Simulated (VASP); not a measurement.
## AlP: single point with PBE

**The experiment to reproduce.**

From a printed reference work, data compilation, for a bulk crystal of AlP at 4.2 K: band gap 2.505 eV (indirect).

Crystal: AlP.

```
CELL_PARAMETERS angstrom
0.00000 2.73926 2.73926
2.73926 0.00000 2.73926
2.73926 2.73926 0.00000
ATOMIC_POSITIONS crystal
Al 0.00000 0.00000 0.00000
P 0.25000 0.25000 0.25000
```

- Program: VASP 6.6.1
- Task: single point
- Functional: PBE
- Potentials or basis: VASP PAW PBE potentials, release 64 (Al, P)
- Cutoff: 500 eV
- k mesh: 6 × 6 × 6
- Occupations: gaussian, width 0.01 eV
- Spin: no spin polarisation

The pressure is 1.3 GPa and the band gap on the k mesh is 1.60 eV, indirect (least direct gap 3.22 eV).

Levels at points of the mesh, in eV from the valence-band top:
| k point | band 2 | band 3 | band 4 | band 5 | band 6 | band 7 |
| --- | --- | --- | --- | --- | --- | --- |
| (0.00, 0.00, 0.00) | 0.00 | 0.00 | 0.00 | 3.22 | 4.54 | 4.54 |
| (0.50, 0.00, 0.00) | -5.48 | -0.76 | -0.76 | 2.78 | 4.81 | 4.81 |
| (0.50, 0.50, 0.00) | -5.28 | -2.08 | -2.08 | 1.60 | 2.47 | 10.98 |

It took 13 s on 1 thread of AMD EPYC 7R13 (shared host), peak memory 0.12 GiB.

Measured gap of AlP: 2.505 eV (indirect; 4.2 K; a printed reference work, data compilation). This calculation gives 1.60 eV (-0.91 eV). The value is that of PBE on a finite k mesh, which can miss the band edges, without temperature or zero-point motion. Semilocal functionals fall short of measured gaps as a rule.
